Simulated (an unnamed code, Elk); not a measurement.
# Do two all-electron codes agree on AgPt3?

```
Ag Pt
1.0
     4.00684    0.00000    0.00000
     0.00000    4.00684    0.00000
     0.00000    0.00000    4.00684
Ag Pt
1 3
Direct
  0.00000 0.00000 0.00000
  0.00000 0.50000 0.50000
  0.50000 0.50000 0.00000
  0.50000 0.00000 0.50000
```

Atom numbers follow the list: Ag1, Pt2, Pt3, Pt4.

Conventional cell: a = 4.007 Å, b = 4.007 Å, c = 4.007 Å, α = 90.00°, β = 90.00°, γ = 90.00°. Ag (atom 1) is surrounded by 12 Pt at 2.83 Å. Pt (atom 2) has 4 Ag at 2.83 Å and 8 Pt at 2.83 Å as nearest neighbours.

Structure from Materials Project entry mp-30353 (possibly hypothetical), not relaxed further.

Spin polarisation is left out, and whether a magnetic state lies lower isn't shown here.

Spin–orbit coupling is left out, though it moves levels of the heavy atoms by tenths of an eV or more.

Levels of theory: DFT, PBE, all-electron LAPW, scalar-relativistic (unnamed code); DFT, PBE, all-electron APW+lo, Dirac cores, scalar-relativistic bands (Elk 11.2.3 with local patches).

For LAPW: a Γ-centred 10×10×10 k mesh, Fermi–Dirac smearing of 0.05 eV, basis error target 1 meV/atom, no spin polarisation. Elk uses a Γ-centred 8×8×8 k mesh, Fermi–Dirac smearing of 0.0816 eV, R·Kmax = 8 on the mean sphere radius, lmax = 10.

Levels are in eV from the Fermi level of each run, named by the unnamed code's filling and matched by band index.

```
                                         quantity  unnamed    Elk  difference
third level below zero at M (0.500, 0.500, 0.000)  -2.070  -2.058      +0.012
  highest filled level at M (0.500, 0.500, 0.000)  -1.228  -1.211      +0.017
    lowest empty level at M (0.500, 0.500, 0.000)   0.358   0.368      +0.010
     third empty level at M (0.500, 0.500, 0.000)   1.915   1.926      +0.011
third level below zero at R (0.500, 0.500, 0.500)  -0.059  -0.068      -0.009
    lowest empty level at R (0.500, 0.500, 0.500)   0.242   0.256      +0.014
third level below zero at Γ (0.000, 0.000, 0.000)  -0.622  -0.601      +0.021
  highest filled level at Γ (0.000, 0.000, 0.000)  -0.451  -0.432      +0.019
    lowest empty level at Γ (0.000, 0.000, 0.000)   0.231   0.253      +0.022
     third empty level at Γ (0.000, 0.000, 0.000)   0.633   0.651      +0.018
```

How closely do the listed levels (all under 8 eV) agree, and where least?

On average within 15 meV; the largest difference is 22 meV, for the lowest empty level at Γ (0.000, 0.000, 0.000). Mesh, smearing or basis can differ between the runs, so the differences give a measure of numerical error and don't rank the programs.

Wall-clock times with 4 atoms in the input: unnamed code, 3.1 min on one thread (processor not recorded). The times give a sense of scale. Some hosts were shared, so the times are rough. The unnamed code was a development build.
